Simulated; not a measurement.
Input and command of a plane-wave DFT calculation:

```yaml
crystal:
  lattice:
    - [0.0, -1.9005204428, -1.9005204428]
    - [-1.9005204428, 0.0, -1.9005204428]
    - [1.9005204428, 1.9005204428, -3.8010408856]
  atoms:
    - { symbol: Si, position: [0.4942975748, 0.4942975748, 0.5170879246] }
    - { symbol: Si, position: [0.0057024252, 0.0057024252, -0.0170879246] }
basis:
  ecutwfc: 420
kpoints:
  mp_grid: { grid: [24, 24, 26] }
hamiltonian:
  xc: pbe
  dispersion: d3bj
scf:
  occupations: { method: gaussian, width: 0.15 }
output:
  forces: true
  stress: true
  eigenvalues: true
```

```bash
dft run input.yaml --threads 2 --pin off --max-ram 5120MiB --backend cpu --events-out ev --progress --plain --runs-dir out
```

Processor: Intel(R) Xeon(R) Processor @ 2.70GHz, 2 threads, on a host shared with other jobs.

Question: Estimate time, memory and problem size.

Answer: About 25 s on 2 threads of Intel(R) Xeon(R) Processor @ 2.70GHz, on a shared host, peak memory 1.2 GiB. It solves 8 bands at 3914 k points (the mesh reduced by the symmetry that the task leaves, which can be less than the crystal's) with about 549 plane waves, in 6 SCF iterations.
